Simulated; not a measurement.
A run of the program is set up as follows.

The input input.yaml:

```yaml
crystal:
  lattice:
    - [2.8795009639, 0.0, 0.0]
    - [0.039072758, 2.8792794796, 0.0]
    - [0.0174953863, 0.0172449008, 5.1763391994]
  atoms:
    - { symbol: Cu, position: [0.0, 0.5, 0.0] }
    - { symbol: Cu, position: [0.5, 0.0, 0.5] }
    - { symbol: O, position: [0.99842397, 0.00167178, 0.7498871] }
    - { symbol: O, position: [0.00157603, 0.99832822, 0.2501129] }
hamiltonian:
  xc: pbe
  pseudopotentials: { kind: paw }
kpoints:
  mp_grid: { grid: [9, 9, 5] }
scf:
  occupations: { method: fermi_dirac, width: 0.05 }
output:
  forces: true
  stress: true
  eigenvalues: true
```

Potentials or basis: built-in PAW.

Command:

```sh
$ dft run input.yaml --threads 2 --pin off --max-ram 5120MiB --backend cpu --events-out ev --progress --plain --runs-dir out
```

Problem. Estimate the pressure.

Solution. 5.8 GPa.

Problem. Estimate the largest force.

Solution. 0.012 eV/Å.

Problem. Estimate the band gap on the k mesh.

Solution. None (metal or under the smearing width).

Stress tensor (GPa, compression positive):
```
 6.47 -0.05  0.00
-0.05  6.42  0.02
 0.00  0.02  4.58
```

Caveat: the pressure holds a Pulay correction of +0.7 GPa for the finite cutoff; the run has no spin polarisation; semilocal functionals often make such compounds metallic where correlation or magnetic order opens a gap, which also shifts bond lengths. With open d or f shells a metallic result of PBE can be an artefact of self-interaction; +U or a hybrid may open a gap.

Cost: a run of the PBE single point behind this (4 atoms in its input) needed 7.2 s on 2 threads of AMD EPYC 7R43 (Zen 3), with a peak memory of 0.48 GiB. The host was shared, so the time is rough. The program was a development build.
